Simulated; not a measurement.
Al2O3 (C2/c) from a database of computed structures, relaxed with r2SCAN: it is monoclinic, C2/c (No. 15); conventional cell a = 8.739 Å, b = 5.705 Å, c = 5.090 Å, β = 114.4°, 11.55 Å³ an atom. Around Al lie 5 O at 1.76–1.99 Å; around O lie 3 Al at 1.76–1.88 Å; around O lie 4 Al at 1.86–1.99 Å. The primitive cell holds 10 atoms in 115.54 Å³. The values are computed, spin-unpolarised, and not measurements.

Computed values: HSE06 (4×4×4) gives a least gap of 6.54 eV, with the direct gap within 0.05 eV of it. PBEsol's static dielectric constant, on its own cell and averaged over directions, is 6.7.

Question: What is the density?

Answer: The cell holds 4 Al, 6 O: M = 4×26.982 + 6×15.999 = 203.92 u in V = 115.54 Å³. ρ = 1.66054 × M/V = 1.66054 × 203.92/115.54 = 2.931 g/cm³, for the static r2SCAN lattice.

Question: At what wavelength does absorption set in by HSE06, excitons left aside?

Answer: λ = 1239.84 eV nm/E: 190 nm for the least gap. That lies in the ultraviolet, so by this gap the crystal is transparent to visible light.

Question: As a gate dielectric 2 nm thick, what equivalent oxide thickness and capacitance would it have, with 3.9 for amorphous SiO₂?

Answer: EOT = t × 3.9/κ = 2 × 3.9/6.7 = 1.16 nm; C/A = ε₀κ/t = 8.854 × 6.7/2 = 29.7 fF/µm². This takes the ideal crystal's mean κ, without interface layers; the tensor is anisotropic (4.7, 5.4, 10.0), so an oriented film differs.

The meshes of the hybrids are coarse, so their gaps aren't converged to the digits shown.

Wall time of the runs: PBE band structure (10 atoms), 5.3 s; r2SCAN single point (10 atoms), 8.8 s; PBE relaxation (10 atoms), 19 s; PBEsol relaxation (10 atoms), 24 s; r2SCAN relaxation (10 atoms), 41 s; PBEsol phonon run, 63 s; HSE06 single point (10 atoms), 71 s. They ran on 4 threads of Arm Neoverse V2. The times give a sense of scale, and aren't a controlled comparison. The hosts were shared, so the times are rough. The program was a development build.
